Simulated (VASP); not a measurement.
Runs of VASP 6.6.1 on YHSe. It takes space group P-6m2 (No. 187, hexagonal). Conventional cell: a = 3.841 Å, b = 3.841 Å, c = 3.916 Å, α = 90.00°, β = 90.00°, γ = 120.00°. Around Y (site symmetry -6m2) lie 3 H at 2.22 Å. H (site symmetry -6m2) is surrounded by 3 Y at 2.22 Å. Se (site symmetry -6m2) has 6 Y at 2.96 Å and 6 H at 2.96 Å as nearest neighbours. The cell comes from a database or a generator and needn't be the stable form of this composition.

```csv
task,cell,k mesh,cutoff (eV),smearing,target pressure,gap on the mesh (eV),pressure (GPa)
relaxation of cell and atoms,relaxed,9 × 9 × 8,600,gaussian 0.02 eV,-,1.31,0.0
relaxation of cell and atoms,relaxed to 40 GPa,9 × 9 × 8,600,gaussian 0.01 eV,40 GPa,1.28,40.0
single point,"P-6m2, 15.6 Å³/atom",9 × 9 × 8,520,gaussian 0.02 eV,-,1.31,(a)
single point,"P-6m2, 16.68 Å³/atom",6 × 6 × 6,520,gaussian 0.1 eV,-,1.36,-5.5
single point,"P-6m2, 12.18 Å³/atom",9 × 9 × 8,520,gaussian 0.01 eV,-,1.28,40.3
```

Alike in all rows: level LDA; potentials or basis VASP PAW LDA potentials, release 64 (Y_sv, H, Se); no spin polarisation.

Q: Estimate the missing entries.

A: (a) 0.1.

Caveats: an odd mesh through Γ misses points on the zone boundary, where band edges often lie (some runs); the cell is relaxed towards a set pressure, so the enthalpy falls and the energy may rise (some runs); the volume moved by over 15 % at a fixed basis, so the end points are rough (some runs); the pressure on the cell as given is tens of GPa (some runs).

A k mesh can miss the band edges, and the runs leave out spin-orbit coupling on Se, Y.

Wall-clock times with 3 atoms in the input: LDA single point (3 runs), 20 to 76 s each; LDA cell relaxation (2 runs), 2.5 to 3.2 min each. They ran on one MPI rank of Intel Xeon Platinum 8259CL (Skylake/Cascade Lake). Launch command: `mpirun -np 1 vasp_std > vasp.out`. The times give a sense of scale, and aren't a controlled comparison. The hosts were shared, so the times are rough.
